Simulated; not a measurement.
WS2: the effect of Hubbard term

The system is WS2.

```
W S
1.0
     1.57900    0.91164    6.16333
    -1.57900    0.91164    6.16333
     0.00000   -1.82327    6.16333
W S
1 2
Direct
  0.00000 0.00000 0.00000
  0.58100 0.58100 0.58100
  0.75030 0.75030 0.75030
```

Measurements of this composition are mostly on another form, of space group No. 194.

Alike in all runs:

```yaml
Program: an electronic-structure code
Task: density of states
Functional: PBEsol
Potentials_or_basis: all-electron LAPW, scalar-relativistic
Cutoff: 265 eV (chosen from the basis error)
Basis_error_allowed: 0.002 eV/atom
k_mesh: 10 × 10 × 10
Occupations: fermi-dirac, width 0.05 eV
Spin: no spin polarisation
```

```csv
Hubbard term,gap on the mesh (eV),pressure (GPa),largest force (eV/Å)
none,1.02,-0.6,0.60
W d U = 2 eV,1.06,-0.5,0.60
W d U = 4 eV,1.12,-0.3,0.60
W d U = 6 eV,1.23,0.0,0.61
W d U = 8 eV,?,?,?
```

Problem. What does the run with Hubbard term W d U = 8 eV give?

Solution. gap on the mesh 1.13 eV; pressure 0.9 GPa; largest force 0.62 eV/Å.

Worked out: A parabola through the other rows of the gap on the mesh, of slope 0.0782 eV per eV there, extrapolates to 1.37 eV, against the run's 1.13. A straight line through the other rows of the pressure, of slope 0.1 GPa per eV, extrapolates to 0.2 GPa, against the run's 0.9. A straight line through the other rows of the largest force, of slope 0.0015 eV/Å per eV, extrapolates to 0.61 eV/Å, against the run's 0.62.

Caveats: spin-orbit coupling is left out, which moves the levels of the heavy elements; the density of states is complete only up to the lowest level of the last band computed; U is the effective U less J, on atomic orbitals that reach past the spheres (some runs).

A k mesh can miss the band edges.

Run times: 5 timed runs behind this (inputs of 3 atoms) needed 60 to 77 s of wall time each (median 68 s), on 2 threads of Arm Neoverse V1. Launch command: `dft run input.yaml --threads 2 --pin off --max-ram 8192MiB --backend cpu --events-out ev --progress --plain --runs-dir out`. The hosts were shared with other jobs. The program was a development build.
